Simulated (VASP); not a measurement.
# MnRh (Pm-3m) in VASP: notebook, part 2 of 2

VASP 6.6.1.

### 3 Single point, PBE, collinear spin, ferromagnetic start

Input file INCAR:

```
ADDGRID  = False        
ALGO     = Normal         # electronic algorithm
EDIFF    = 1E-6           # SCF threshold, eV
ENCUT    = 450            # plane-wave cutoff, eV
GGA      = PE             # functional
ISIF     = 2              # what is computed and relaxed
ISMEAR   = 0              # smearing method
ISPIN    = 2              # spin polarisation
LASPH    = True           # aspherical terms in the spheres
LCHARG   = False          # write CHGCAR
LMAXMIX  = 4              # l up to which the mixer works
LORBIT   = 11             # projections on sites
LREAL    = False          # projectors in reciprocal space
LWAVE    = False          # write WAVECAR
MAGMOM   = 0.6 4          # initial moments
NELM     = 100            # most SCF steps
PREC     = Accurate       # precision mode
SIGMA    = 0.2            # smearing width, eV
```

Input file KPOINTS:

```
k-points
0
Gamma
  16 16 16
```

Input file POSCAR:

```
MnRh
1.0
    3.0440000000      0.0000000000      0.0000000000
    0.0000000000      3.0440000000      0.0000000000
    0.0000000000      0.0000000000      3.0440000000
Rh Mn
1 1
Direct
    0.5066550000      0.5293760000      0.4957500000
    0.0262590000      0.0024920000      0.0073970000
```

Potentials or basis: VASP PAW PBE potentials, release 64 (Rh, Mn).

On the command line:

```
$ cat potpaw_PBE.64/Rh/POTCAR potpaw_PBE.64/Mn/POTCAR > POTCAR
$ mpirun -np 1 vasp_std > vasp.out
```

OUTCAR:

```text
EDIFF = 1E-6
   ENCUT = 450
   GGA = PE
   ISIF = 2
   ISMEAR = 0
   ISPIN = 2
   LASPH = True
   LORBIT = 11
   LREAL = False
   NELM = 100
   PREC = Accurate

 Found   2052 irreducible k-points:

 Following reciprocal coordinates:
            Coordinates               Weight
  0.000000  0.000000  0.000000      1.000000
  0.062500  0.000000  0.000000      2.000000
  0.000000  0.062500  0.000000      2.000000
  0.000000  0.000000  0.062500      2.000000
  0.125000  0.000000  0.000000      2.000000
  0.000000  0.125000  0.000000      2.000000
   k-points           NKPTS =   2052   k-points in BZ     NKDIM =   2052   number of bands    NBANDS=     14
   number of dos      NEDOS =    301   number of ions     NIONS =      2
   total plane-waves  NPLWV =  13824
   dimension x,y,z NGX =    24 NGY =   24 NGZ =   24
   dimension x,y,z NGXF=    48 NGYF=   48 NGZF=   48
   ions per type =               1   1
   NGX,Y,Z   is equivalent  to a cutoff of  13.11, 13.11, 13.11 a.u.
   NGXF,Y,Z  is equivalent  to a cutoff of  26.21, 26.21, 26.21 a.u.
 SYSTEM =  unknown system
   PREC   = accura    normal or accurate (medium, high low for compatibility)
   ISTART =      0    job   : 0-new  1-cont  2-samecut
   ICHARG =      2    charge: 1-file 2-atom 10-const
   ISPIN  =      2    spin polarized calculation?
   LNONCOLLINEAR =      F non collinear calculations
   LSORBIT =      F    spin-orbit coupling
   LASPH  =      T    aspherical Exc in radial PAW
   ENCUT  =  450.0 eV  33.07 Ry    5.75 a.u.   5.27  5.27  5.27*2*pi/ulx,y,z
   NELM   =    100;   NELMIN=  2; NELMDL= -5     # of ELM steps
   EDIFF  = 0.1E-05   stopping-criterion for ELM
[... 8 lines left out ...]
   TEBEG  =    0.0;   TEEND  =   0.0 temperature during run
   PSTRESS=    0.0 pullay stress
   NELECT =      16.0000    total number of electrons
   NUPDOWN=      -1.0000    fix difference up-down
   EMIN   =  10.00;   EMAX   =-10.00  energy-range for DOS
   EFERMI =   0.00;   METHOD = LEGACY
   ISMEAR =     0;   SIGMA  =   0.20  broadening in eV -4-tet -1-fermi 0-gaus
   EFERMI_NEDOS =   21; number of points for ismear=-14 and -15
   IALGO  =     38    algorithm
   IMIX   =      4    mixing-type and parameters
     AMIX     =   0.40;   BMIX     =  1.00
     AMIX_MAG =   1.60;   BMIX_MAG =  1.00
  volume/ion in A,a.u.               =      14.10        95.17
  Fermi-wavevector in a.u.,A,eV,Ry     =   1.355200  2.560957 24.988025  1.836568
  Thomas-Fermi vector in A             =   2.482308
   LORBIT       =     11    0 simple, 1 ext, 2 COOP (PROOUT), +10 PAW based schemes
[... 129 lines left out ...]
      9       7.9787      0.74961
     10       7.9869      0.73088
     11       8.2290      0.13642
     12      15.3024      0.00000
     13      17.3691      0.00000
     14      17.3843      0.00000

 [... further k-points ...]

 Fermi energy:         8.0738956511

 spin component 2

 k-point     1 :       0.0000    0.0000    0.0000
  band No.  band energies     occupation
      1       0.7100      1.00000
      2       3.9033      1.00000
      3       3.9208      1.00000
      4       6.6066      1.00000
      5       6.6731      1.00000
      6       6.6753      1.00000
      7       9.6805      0.00000
      8       9.7182      0.00000
      9      10.5975      0.00000
     10      10.6014      0.00000
     11      10.6466      0.00000
     12      17.2162      0.00000
     13      17.2403      0.00000
     14      17.2747      0.00000
[... 71 lines left out ...]
      1       1.0093      1.00000
      2       4.0280      1.00000
      3       4.0947      1.00000
      4       6.5671      1.00000
      5       6.6013      1.00000
      6       6.7213      1.00000
      7       9.5086      0.00000
      8       9.7453      0.00000
      9      10.2785      0.00000
     10      10.2902      0.00000
     11      10.5230      0.00000
     12      15.9805      0.00000
     13      17.9517      0.00000
     14      17.9685      0.00000

 [... further k-points ...]
[... 5 lines left out ...]
  --------------------------------------------------------------------------------------
  -------------------------------------------------------------------------------------
  Total       -0.3106938     -0.3405834     -0.2888164     -0.0736237     -0.0441269      0.0325839
  in kB      -17.6485588    -19.3463972    -16.4058425     -4.1820975     -2.5065740      1.8508848
  external PRESSURE =     -17.8002662 kB  Pullay stress =       0.0000000 kB

 VOLUME and BASIS-vectors are now :
 -----------------------------------------------------------------------------
  energy-cutoff  :      450.00
  volume of cell :       28.21
      direct lattice vectors                 reciprocal lattice vectors
     3.044000000  0.000000000  0.000000000     0.328515112  0.000000000  0.000000000
     0.000000000  3.044000000  0.000000000     0.000000000  0.328515112  0.000000000
     0.000000000  0.000000000  3.044000000     0.000000000  0.000000000  0.328515112

 POSITION                                       TOTAL-FORCE (eV/Angst)
 -----------------------------------------------------------------------------------
      1.54226      1.61142      1.50906         0.354588     -0.481952      0.211980
      0.07993      0.00759      0.02252        -0.354588      0.481952     -0.211980
 -----------------------------------------------------------------------------------
    total drift:                                0.000198     -0.000441      0.000108

  FREE ENERGIE OF THE ION-ELECTRON SYSTEM (eV)
  ---------------------------------------------------
  free  energy   TOTEN  =       -16.5617042528 eV

  energy  without entropy=      -16.5291459968  energy(sigma->0) =      -16.54542512

 total charge

# of ion       s       p       d       tot
------------------------------------------
    1        0.479   0.502   7.442   8.423
    2        0.351   0.336   4.921   5.608
--------------------------------------------------
tot          0.830   0.838  12.363  14.031

 magnetization (x)

# of ion       s       p       d       tot
------------------------------------------
    1       -0.023  -0.020   0.536   0.493
    2        0.022   0.012   3.443   3.477
--------------------------------------------------
tot         -0.001  -0.008   3.979   3.971
```

OSZICAR:

```text
N       E                     dE             d eps       ncg     rms          rms(c)
DAV:   1     0.759685192193E+02    0.75969E+02   -0.67726E+03116818   0.111E+03
DAV:   2    -0.153871003154E+02   -0.91356E+02   -0.80659E+02116036   0.234E+02
DAV:   3    -0.182329082671E+02   -0.28458E+01   -0.27541E+01143926   0.528E+01
DAV:   4    -0.182753890282E+02   -0.42481E-01   -0.42437E-01129524   0.519E+00
DAV:   5    -0.182772378668E+02   -0.18488E-02   -0.18488E-02173048   0.123E+00    0.153E+01
DAV:   6    -0.254275604373E+02   -0.71503E+01   -0.45779E+01137128   0.124E+02    0.416E+01
DAV:   7    -0.163499499708E+02    0.90776E+01   -0.20084E+01164016   0.107E+02    0.777E+00
DAV:   8    -0.165568995569E+02   -0.20695E+00   -0.76095E-01144724   0.147E+01    0.337E+00
DAV:   9    -0.165741024926E+02   -0.17203E-01   -0.55810E-02161872   0.388E+00    0.194E+00
DAV:  10    -0.165634174735E+02    0.10685E-01   -0.16037E-02173650   0.226E+00    0.868E-01
DAV:  11    -0.165615426516E+02    0.18748E-02   -0.32339E-03161938   0.105E+00    0.235E-01
DAV:  12    -0.165616919171E+02   -0.14927E-03   -0.53128E-04150154   0.548E-01    0.621E-02
DAV:  13    -0.165617078871E+02   -0.15970E-04   -0.72289E-05163448   0.167E-01    0.371E-02
DAV:  14    -0.165617035424E+02    0.43448E-05   -0.50139E-06123294   0.379E-02    0.228E-02
DAV:  15    -0.165617042528E+02   -0.71047E-06   -0.20219E-06 72664   0.361E-02
   1 F= -.16561704E+02 E0= -.16545425E+02  d E =-.325583E-01  mag=     4.1003
```

Hardware: 1 thread of Intel Xeon Platinum 8488C (Sapphire Rapids), shared host.

The run converged, but some of its settings lie outside the range that counts as converged, so its numbers aren't taken as properties of the crystal.

What came out:

| Quantity | Value |
| --- | --- |
| Free energy | -16.5617 eV |
| Pressure | -1.8 GPa |
| Largest force | 0.635 eV/Å |
| Band gap on the k mesh | none (metal or under the smearing width) |
| Net moment | 4.10 μB per cell |
| Site moments | Rh +0.49; Mn +3.48 μB |
| Valence electrons inside the program's atomic spheres | Rh 8.42; Mn 5.61 |

### 4 Single point, PBE, collinear spin, ferromagnetic start

INCAR, as its differences from that of step 3:

```diff
@@ -17,2 +17,2 @@
 PREC     = Accurate       # precision mode
-SIGMA    = 0.2            # smearing width, eV
+SIGMA    = 0.1            # smearing width, eV
```

KPOINTS is that of step 3.

Input file POSCAR:

```
MnRh
1.0
    3.0440000000      0.0000000000      0.0000000000
    0.0000000000      3.0440000000      0.0000000000
    0.0000000000      0.0000000000      3.0440000000
Rh Mn
1 1
Direct
    0.5000000000      0.5000000000      0.5000000000
    0.0000000000      0.0000000000      0.0000000000
```

On the command line:

```
$ cat potpaw_PBE.64/Rh/POTCAR potpaw_PBE.64/Mn/POTCAR > POTCAR
$ mpirun -np 1 vasp_std > vasp.out
```

These settings aren't checked as converged: the numbers below hold their error.

What came out:

- Free energy: -16.5833 eV
- Pressure: -2.6 GPa
- Band gap on the k mesh: none (metal or under the smearing width)
- Net moment: 4.10 μB per cell
- Site moments: Rh +0.49; Mn +3.48 μB
- Valence electrons inside the program's atomic spheres: Rh 8.42; Mn 5.60

### 5 Single point, PBE, collinear spin, ferromagnetic start

INCAR is that of step 4.

KPOINTS is that of step 4.

Input file POSCAR:

```
MnRh
1.0
    3.0440000000      0.0000000000      0.0000000000
    0.0000000000      3.0440000000      0.0000000000
    0.0000000000      0.0000000000      3.0440000000
Rh Mn
1 1
Direct
    0.5066550000      0.5293760000      0.4957500000
    0.0262590000      0.0024920000      0.0073970000
```

Potentials or basis: VASP PAW PBE potentials, release 64 (Rh, Mn).

On the command line:

```
$ cat potpaw_PBE.64/Rh/POTCAR potpaw_PBE.64/Mn/POTCAR > POTCAR
$ mpirun -np 1 vasp_std > vasp.out
```

OUTCAR:

```text
EDIFF = 1E-6
   ENCUT = 450
   GGA = PE
   ISIF = 2
   ISMEAR = 0
   ISPIN = 2
   LASPH = True
   LORBIT = 11
   LREAL = False
   NELM = 100
   PREC = Accurate

 Found   2052 irreducible k-points:

 Following reciprocal coordinates:
            Coordinates               Weight
  0.000000  0.000000  0.000000      1.000000
  0.062500  0.000000  0.000000      2.000000
  0.000000  0.062500  0.000000      2.000000
  0.000000  0.000000  0.062500      2.000000
  0.125000  0.000000  0.000000      2.000000
  0.000000  0.125000  0.000000      2.000000
[... 298 lines left out ...]

 VOLUME and BASIS-vectors are now :
 -----------------------------------------------------------------------------
  energy-cutoff  :      450.00
  volume of cell :       28.21
      direct lattice vectors                 reciprocal lattice vectors
     3.044000000  0.000000000  0.000000000     0.328515112  0.000000000  0.000000000
     0.000000000  3.044000000  0.000000000     0.000000000  0.328515112  0.000000000
     0.000000000  0.000000000  3.044000000     0.000000000  0.000000000  0.328515112

 POSITION                                       TOTAL-FORCE (eV/Angst)
 -----------------------------------------------------------------------------------
      1.54226      1.61142      1.50906         0.353404     -0.479282      0.211607
      0.07993      0.00759      0.02252        -0.353404      0.479282     -0.211607
 -----------------------------------------------------------------------------------
    total drift:                                0.000276     -0.000546      0.000155

  FREE ENERGIE OF THE ION-ELECTRON SYSTEM (eV)
  ---------------------------------------------------
  free  energy   TOTEN  =       -16.5496306447 eV

  energy  without entropy=      -16.5414493800  energy(sigma->0) =      -16.54554001

 total charge

# of ion       s       p       d       tot
------------------------------------------
    1        0.479   0.502   7.442   8.423
    2        0.351   0.336   4.920   5.608
--------------------------------------------------
tot          0.830   0.838  12.362  14.031

 magnetization (x)

# of ion       s       p       d       tot
------------------------------------------
    1       -0.023  -0.020   0.539   0.496
    2        0.022   0.012   3.439   3.473
--------------------------------------------------
tot         -0.001  -0.008   3.978   3.969
```

stdout:

```text
POSCAR found type information on POSCAR RhMn
 POSCAR found :  2 types and       2 ions
 scaLAPACK will be used
 LDA part: xc-table for (Slater+PW92), standard interpolation
 POSCAR, INCAR and KPOINTS ok, starting setup
 FFT: planning ... GRIDC
 FFT: planning ... GRID_SOFT
 FFT: planning ... GRID
 WAVECAR not read
 entering main loop
```

The run converged, but some of its settings lie outside the range that counts as converged, so its numbers aren't taken as properties of the crystal.

What came out:

- Free energy: -16.5496 eV
- Pressure: -1.9 GPa
- Largest force: 0.632 eV/Å
- Band gap on the k mesh: none (metal or under the smearing width)
- Net moment: 4.10 μB per cell
- Site moments: Rh +0.50; Mn +3.47 μB
- Valence electrons inside the program's atomic spheres: Rh 8.42; Mn 5.61
